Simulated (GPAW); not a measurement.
The system is DyN.

```
Dy N
1.0
     0.00000    2.45250    2.45250
     2.45250    0.00000    2.45250
     2.45250    2.45250    0.00000
Dy N
1 1
Direct
  0.00000 0.00000 0.00000
  0.50000 0.50000 0.50000
```

* Program: GPAW 26.7.0
* Task: relaxation of cell and atoms
* Functional: PBE
* Dispersion: D3(BJ)
* Potentials or basis: GPAW PAW data sets (gpaw-data 1.2.1)
* Cutoff: 800 eV
* Basis: pw
* k mesh: 9 × 9 × 9
* Occupations: fermi-dirac, width 0.05 eV
* Spin: collinear spin, ferromagnetic start
* Starting moments: [5.0, 0.0] μB

At the start: pressure -6.3 GPa; volume 14.75 Å³/atom.

Problem. How do energy, volume and symmetry change on relaxing?

Solution. Over 4 steps the energy falls by 13.0 meV/atom and the volume is 14.11 Å³/atom (-4.4 %); space group Fm-3m (No. 225, to 0.05 Å); moment 5.02 μB per cell.

Step by step:
| step | energy change (eV) | largest force (eV/Å) | pressure (GPa) | volume (Å³) |
| --- | --- | --- | --- | --- |
| 1 | 0.0000 | 0.0000 | -6.33 | 29.50 |
| 2 | -0.0090 | 0.0000 | -5.21 | 29.25 |
| 3 | -0.0206 | 0.0000 | -3.06 | 28.78 |
| 4 | -0.0260 | 0.0000 | -0.12 | 28.21 |

Final structure:
```yaml
crystal:
  lattice:
    - [0.00000, 2.41629, 2.41629]
    - [2.41629, 0.00000, 2.41629]
    - [2.41629, 2.41629, 0.00000]
  atoms:
    - { symbol: Dy, position: [0.00000, 0.00000, 0.00000] }
    - { symbol: N, position: [0.50000, 0.50000, 0.50000] }
```

Caveat: one-centre terms of the f shell are cut off; the magnetic or orbital state may not be the lowest; each step starts from the last one's moments, so a moment once lost doesn't come back; the real-space grid changes only in steps as the cell moves; without U or exact exchange the f levels are misplaced, which can close gaps and shift moments and volumes; pairwise dispersion overbinds metals, which lowers pressure and volume.

Run time: the PBE+D3(BJ) cell relaxation behind this (2 atoms in its input) took 5.3 min on one thread of Arm Neoverse V1. The host was shared with other jobs, which can slow a run.
